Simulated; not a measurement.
Write the native input for the program that does the following.

| Quantity | Value |
| --- | --- |
| Task | band structure |
| Functional | PBEsol |
| Potentials or basis | built-in PAW |
| Cutoff | 420 eV (not typed: the program's choice for these potentials) |
| k mesh | 9 × 9 × 2 |
| Occupations | fermi-dirac, width 0.05 eV |
| Spin | no spin polarisation |
| Hubbard terms | W d U = 6 eV |
| Path | [["G", "M", "K", "G", "A", "L", "H", "A"], ["L", "M"], ["K", "H"]] |
| Points for each segment of the path | 14 |
| Hubbard projectors | ortho-atomic (the default) |
| Double counting | fll (the default) |

WSeS, a slab with vacuum:

```xyz
6
Lattice="3.2478 0.0000 0.0000 -1.6239 2.8127 0.0000 0.0000 0.0000 22.7734" Properties=species:S:1:pos:R:3 pbc="T T T"
W     0.0000    1.8751   10.2781
W     0.0000    0.0000    3.4285
Se    0.0000    0.0000    8.5902
Se    0.0000    0.0000   11.9647
S     0.0000    1.8751    4.9669
S     0.0000    1.8751    1.8912
```

One way to write it, as run:

input.yaml

```yaml
crystal:
  lattice:
    - [3.2478306547, 0.0, 0.0]
    - [-1.6239153274, 2.8127038542, 0.0]
    - [0.0, 0.0, 22.77338267]
  atoms:
    - { symbol: W, position: [0.3333333333, 0.6666666667, 0.4513228] }
    - { symbol: W, position: [0.0, 0.0, 0.15054715] }
    - { symbol: Se, position: [0.0, 0.0, 0.37720394] }
    - { symbol: Se, position: [0.0, 0.0, 0.52538137] }
    - { symbol: S, position: [0.3333333333, 0.6666666667, 0.21810246] }
    - { symbol: S, position: [0.3333333333, 0.6666666667, 0.08304627] }
hamiltonian:
  xc: pbesol
  pseudopotentials: { kind: paw }
  hubbard: { sites: [{ species: W, l: d, u_eff: 6.0 }] }
kpoints:
  mp_grid: { grid: [9, 9, 2] }
  band_path:
    path:
      - [[0.0, 0.0, 0.0], [0.5, 0.0, 0.0], [0.3333333333, 0.3333333333, 0.0], [0.0, 0.0, 0.0], [0.0, 0.0, 0.5], [0.5, 0.0, 0.5], [0.3333333333, 0.3333333333, 0.5], [0.0, 0.0, 0.5]]
      - [[0.5, 0.0, 0.5], [0.5, 0.0, 0.0]]
      - [[0.3333333333, 0.3333333333, 0.0], [0.3333333333, 0.3333333333, 0.5]]
    npoints: 14
scf:
  occupations: { method: fermi_dirac, width: 0.05 }
  n_extra_bands: 15
output:
  forces: true
  stress: true
  eigenvalues: true
  fatbands: false
```

Potentials or basis: built-in PAW.

Run with:

```console
$ dft run input.yaml --threads 2 --pin off --max-ram 5632MiB --backend cpu --events-out ev --progress --plain --runs-dir out
```

Results of the run:

```
Largest force           : 0.110 eV/Å
Band gap on the k mesh  : 0.27 eV, direct
Band gap along the path : 0.27 eV, direct
```

Caveat: spin-orbit coupling is left out, which moves the levels of the heavy elements; the PAW data sets come from PBE, with cores solved anew for the run's functional, which leaves a small shift of forces and pressure.

It took 24 s on 2 threads of Intel(R) Xeon(R) 6975P-C (Granite Rapids), on a shared host, peak memory 1.4 GiB.
